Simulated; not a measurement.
# SnTe (Pm-3m): a series of runs

The runs below take SnTe through relaxation of cell and atoms, single point, with B3LYP, HSE06, HSE03, HSEsol.

All numbers are computed with an electronic-structure code; they aren't measurements. Logs are shortened: lines on timing, memory, paths and dates and some standing lists are left out, and cuts for length are marked.

**1. Starting point**

The structure is cubic, space group Pm-3m (No. 221). The conventional cell has a = 3.905 Å, b = 3.905 Å, c = 3.905 Å, α = 90.00°, β = 90.00°, γ = 90.00°. Te (site symmetry m-3m) is surrounded by 8 Sn at 3.38 Å. Sn (site symmetry m-3m) is surrounded by 8 Te at 3.38 Å.

Measurements of this composition are mostly on another form, of space group No. 225.

**2. Relaxation of cell and atoms, B3LYP**

Contents of input:

```
crystal:
  lattice:
    - [3.9047, 0.0, 0.0]
    - [0.0, 3.9047, 0.0]
    - [0.0, 0.0, 3.9047]
  atoms:
    - { symbol: Te, position: [0.5, 0.5, 0.5] }
    - { symbol: Sn, position: [0.0, 0.0, 0.0] }
hamiltonian:
  xc: b3lyp
  pseudopotentials: { kind: paw }
kpoints:
  mp_grid: { grid: [4, 4, 4] }
scf:
  occupations: { method: fermi_dirac, width: 0.05 }
output:
  forces: true
  stress: true
  eigenvalues: true
relax:
  f_tol: 0.01
  max_steps: 40
  cell: { stress_tol: 0.05 }
```

Potentials or basis: built-in PAW.

The log of the run:

```text
GPUs: using 1 of 1 available (devices: 1).
Engine: dft, x86_64-unknown-linux-gnu
Pseudopotentials: kind: paw
Pseudopotential: Te, paw, valence charge 16, recommended cutoff 420 eV (normal), Te.paw
Pseudopotential: Sn, paw, valence charge 14, recommended cutoff 420 eV (normal), Sn.paw
Functional definition: B3LYP
  parameter a0 = 0.2
  parameter ax = 0.72
  parameter ac = 0.81
  exchange = (1 - a0 - ax)*slater_x + ax*b88_x + a0*exact_x
  correlation = (1 - ac)*vwn_rpa_c + ac*lyp_c
device memory: the entry about to start is reckoned to put 0.5 GiB on a device that reports 41.9 GiB free (of which the cap on the GPU budget leaves the run 18.0 GiB)
GPU FFT provider: cuFFT
GPU libraries: cuBLAS 13.8.2, cuFFT 12.4.0, cuSOLVER 12.3.4
Crystal: 2 atoms, lattice volume = 59.534 Å³
Basis set: ecut = 420 eV, 1189 PW (Γ), exchange–correlation on 54×54×54 points (8 copies of the dense FFT grid, shifted against one another)
Bands: 19, of which v1, the nominal top of the filled ones, is band 15 counted from 1 (14 counted from 0)
Symmetry: 48 space group operations
Space group: Pm-3m (ITA 221), of the structure as read, at distance tolerance 3.9e-5 Å
k-points: 10 of 64
Non-local potential: Te, projectors of the file, l = 0: 2, l = 1: 2, l = 2: 2, l = 3: 2
Non-local potential: Sn, projectors of the file, l = 0: 2, l = 1: 2, l = 2: 2, l = 3: 2
PAW form: soft (Blöchl's): semilocal exchange-correlation on the pseudo side does not see the compensation charge
PAW frozen core: Te, regenerated for the run's functional, and the local potential with it (the file was generated under x = pbe(κ = 0.804, μ = 0.2195149727645171), c = pbe(β = 0.06672455060314922))
PAW frozen core: Sn, regenerated for the run's functional, and the local potential with it (the file was generated under x = pbe(κ = 0.804, μ = 0.2195149727645171), c = pbe(β = 0.06672455060314922))
PAW one-centre angular grid: Te, 590 points (default); XC on 64 Gauss nodes
PAW one-centre angular grid: Sn, 590 points (default); XC on 64 Gauss nodes
Initial density: superposition of atomic densities (neutral atoms: chi_scale 0, normalization atom), corrected by the library's trained network
Initial wavefunctions: pseudopotential atomic-orbital guess
GPU buffer pool allocated for 19683 grid points (all kernels)
GPU transforms: local potential and band sums: pruned to the plane-wave sphere, on 25×27×27
Functional: x = 0.1 slater + 0.9 b88, c = 0.19 vwn_rpa + 0.81 lyp, warm-up for x = 0.08 slater + 0.72 b88 + 0.2 exact, c = 0.19 vwn_rpa + 0.81 lyp
SCF iter   1: F=—  HF=-13026.994382 eV  |F-HF|=—  |Δ(HF+E_count)|=         —  Δρ=8.43e-3  dr2=6.64e-2  ethr=1.77e-3  ⟨swp⟩=8.3  Hψ=755  notcnv=0
preconditioner: auto → Kerker (q_TF=auto, 2.434 Å⁻¹)  [metal: Δε(μ)=0.088 eV  Ē_g=8.548 eV  σ=0.050 eV  W_gap=0.41  n_scr=18 (ndim 8)  ℏωp=15.2 eV  f_vac=0.000  D(μ)=3.34/eV (n_scr^D=26)]
SCF iter   2: F=—  HF=-13026.988000 eV  |F-HF|=—  |Δ(HF+E_count)|=   6.38e-3  Δρ=5.34e-3  dr2=2.76e-2  ethr=2.21e-4  ⟨swp⟩=3.3  Hψ=383  notcnv=0  defer=2
[... 267 lines left out ...]
SCF 17 converged in 3 iterations: F = -13033.252576 eV  dr2 = 1.41e-11
  Residual-converged pass: ⟨swp⟩=4.9  Hψ=672  notcnv=0  max |occ|·‖R‖ = 9.8e-9 eV (tolerance 1.0e-8 eV)  dr2=1.31e-11  dr2_onsite=2.25e-13  max |Δocc| = 2.1e-15
hybrid outer 2: dexx = +2.379e-10 eV, tail = 3.80e-11 eV, Δε = 1.11e-4 eV (about 4.17e-6 eV left of the loop's levels)
relax step   5: F+E_penalty+E_count = -13033.25257566 eV  Δ(F+E_penalty+E_count) = -1.143e-3 eV  max|allowed force component| = 1.206e-25 eV/Å  Δτ_max = 0.0000 Å  P = -0.008 GPa  Ω = 65.460 Å³  stress off target by 8.01e-3 GPa  SCF on the basis re-selected at this cell (its energy is not comparable with the rows above)  (9 SCF iters)
basis re-selected at this cell: Δ(F+E_penalty+E_count) = -1.143e-3 eV, ΔP = -0.010 GPa vs the last step (what re-selecting the basis moved, of the pressure what is left beyond the Pulay correction that the steps carried, after the strain that the cell walked since its last selection, with what the two solves' SCF thresholds leave and, on support functions, any second-order correction that the steps lacked; it is no measure of the basis error at this ecutwfc). This SCF's stress stands 8.01e-3 GPa from its target on what of the cell is left free (relax.cell.stress_tol is 5.00e-2 GPa) and its largest allowed force component is 1.21e-25 eV/Å (relax.f_tol is 1.00e-2 eV/Å): within both
hybrid SCF converged: 2 outer / 9 inner (+0 warm-up), last move |dexx| = 2.38e-10 eV, tail = 3.80e-11 eV
Stability not checked: this state was not tested for a lower state beside it, because the functional holds exact exchange (a hybrid, or Hartree-Fock), whose exchange loop this test does not read (fock_operator; see scf.lower_state_search)
Free energy (F): -13033.252576 eV
Frozen-core exchange: fock
Harris-Foulkes:  -13033.252576 eV  (|F-HF|=4.71e-10)
Internal energy: -13033.252174 eV  (E = F + TS)
E sigma→0 (E₀):  -13033.252375 eV
Entropy (-TS):   -0.000402 eV (-0.201 meV/atom)
Fermi energy:    8.769047 eV
--- Per-component energies (eV) ---
  E_band       = -417.893305
  E_kinetic    = 364.990921
  E_local      = -2122.722587  (includes V_loc(G=0)·N_el)
  E_nonlocal   = -346.097440
  E_hartree    = 1334.151820
  E_xc         = -412.784608
  E_vxc        = -161.839615  (∫ρ·V_xc dr)
  E_exx        = -74.549635  (= α·E_x^exact, valence–valence)
  E_paw        = -8843.347074  (= ΣΔE_a)
  E_vpaw       = -671.428595  (= ΣTr[D̂ρ^β])
  E_aug_tail   = -0.000212  (compensation charges beyond the density's cutoff)
  E_ewald      = -2932.896143
  E_core_change = 0.002786  (= ΣΔE_core)
  E_smearing   = -0.000402  (= −TS)
  E_closure    = -0.000001  (closes the sum)
  Σ components = -13033.252576   (vs F -13033.252576, Δ=0.00e0)
--- Forces (eV/Å), atoms counted from 1 ---
  atom   1  Te    -0.00000000    -0.00000000    -0.00000000
  atom   2  Sn    -0.00000000    -0.00000000     0.00000000
  max |Σ_I F_I| component: 3.10e-25 eV/Å
--- Stress (GPa, compression-positive) ---
       -0.008011      -0.000000       0.000000
       -0.000000      -0.008011      -0.000000
        0.000000      -0.000000      -0.008011
  P = ⅓ Tr σ = -0.0080 GPa (-0.080 kbar)
--- Band table (eV; the first three rows and the last of 10) ---
  k-point 0: bands = ["-29.6770", "-29.6770", "-29.6759", "-29.6759", "-29.6759", "-15.4963", "-15.4963", "-15.4705", "-15.4705", "-15.4705", "-4.3645", "2.1362", "6.6734", "6.6734", "6.6734", "13.4084", "13.4084", "14.0739", "14.0739"]
  k-point 1: bands = ["-29.6770", "-29.6763", "-29.6763", "-29.6759", "-29.6754", "-15.4958", "-15.4854", "-15.4741", "-15.4741", "-15.4702", "-3.9177", "1.0078", "6.8557", "7.2387", "7.2387", "11.7043", "12.7248", "12.7248", "13.9611"]
  k-point 2: bands = ["-29.6769", "-29.6766", "-29.6766", "-29.6761", "-29.6736", "-15.4953", "-15.4780", "-15.4780", "-15.4745", "-15.4698", "-3.2329", "-0.2964", "8.1171", "8.1552", "8.1552", "9.1921", "11.1543", "11.1543", "15.3166"]
  k-point 9: bands = ["-29.6774", "-29.6774", "-29.6774", "-29.6719", "-29.6719", "-15.4854", "-15.4854", "-15.4854", "-15.4615", "-15.4615", "-2.1073", "2.1220", "5.7678", "5.7678", "5.7678", "7.6031", "7.6031", "7.6031", "22.9124"]
--- Relaxed structure (4 steps of the walk, 4 accepted, 1 SCFs on fresh bases) ---
  F+E_penalty+E_count = -13033.25257566 eV   max|allowed force component| = 1.206e-25 eV/Å   (the final SCF, on the basis selected at the relaxed cell)
  cell:  # Å, volume = 65.4602 Å³
    - [4.0301919985687364, 1.9259299443872356e-34, -1.6691392851356043e-33]
    - [6.419766481290785e-35, 4.0301919985687364, 1.2839532962581572e-34]
    - [-1.1555579666323415e-33, 1.2839532962581572e-34, 4.0301919985687364]
  atoms:
    - { symbol: Te, position: [0.49999999999999994, 0.49999999999999994, 0.49999999999999994] }
    - { symbol: Sn, position: [-3.2882252061826956e-35, -2.877197055427708e-35, 4.110281507543324e-36] }
```

Run time: 55 s. Hardware: 1 × NVIDIA H100 80GB HBM3 with 2 threads of AMD EPYC 7R13 (Zen 3), shared host; peak memory 1.7 GiB.

What came out:

```yaml
Free_energy: -13033.2526 eV
Relaxed_volume: 32.73 Å³/atom
Relaxed_cell: a = 4.030 Å, b = 4.030 Å, c = 4.030 Å, α = 90.00°, β = 90.00°, γ = 90.00°
Space_group_after_relaxing_to_0.05_Å: Pm-3m (No. 221)
Energy_gained_by_relaxing: 39.2 meV/atom
Ionic_steps: 5
Pressure_after_relaxing: 0.0 GPa
Band_gap_on_the_k_mesh: none (metal or under the smearing width)
```

Step by step:
| step | energy change (eV) | largest force (eV/Å) | volume (Å³) |
| --- | --- | --- | --- |
| 1 | 0.0000 | 0.0000 | 59.53 |
| 2 | -0.0753 | 0.0000 | 66.44 |
| 3 | -0.0772 | 0.0000 | 65.61 |
| 4 | -0.0772 | 0.0000 | 65.46 |
| 5 | -0.0784 | 0.0000 | 65.46 |

Final structure:
```cif
data_structure
_symmetry_space_group_name_H-M 'P 1'
_symmetry_Int_Tables_number 1
_cell_length_a 4.0302
_cell_length_b 4.0302
_cell_length_c 4.0302
_cell_angle_alpha 90.000
_cell_angle_beta 90.000
_cell_angle_gamma 90.000
_cell_volume 65.46
loop_
_atom_site_label
_atom_site_type_symbol
_atom_site_fract_x
_atom_site_fract_y
_atom_site_fract_z
_atom_site_occupancy
Te1 Te 0.50000 0.50000 0.50000 1
Sn1 Sn 0.00000 0.00000 0.00000 1
```

Caveat: the k mesh is coarse (spacing up to 0.40 Å⁻¹), so the values aren't converged, least of all with exact exchange; the plane-wave basis is chosen anew once the cell has moved, so the energies of steps on either side of that aren't comparable; the PAW data sets come from PBE, with cores solved anew for the run's functional, which leaves a small shift of forces and pressure. The run has no spin-orbit coupling, so splittings on Te are missing.

(Continued in part 2 of 2.)
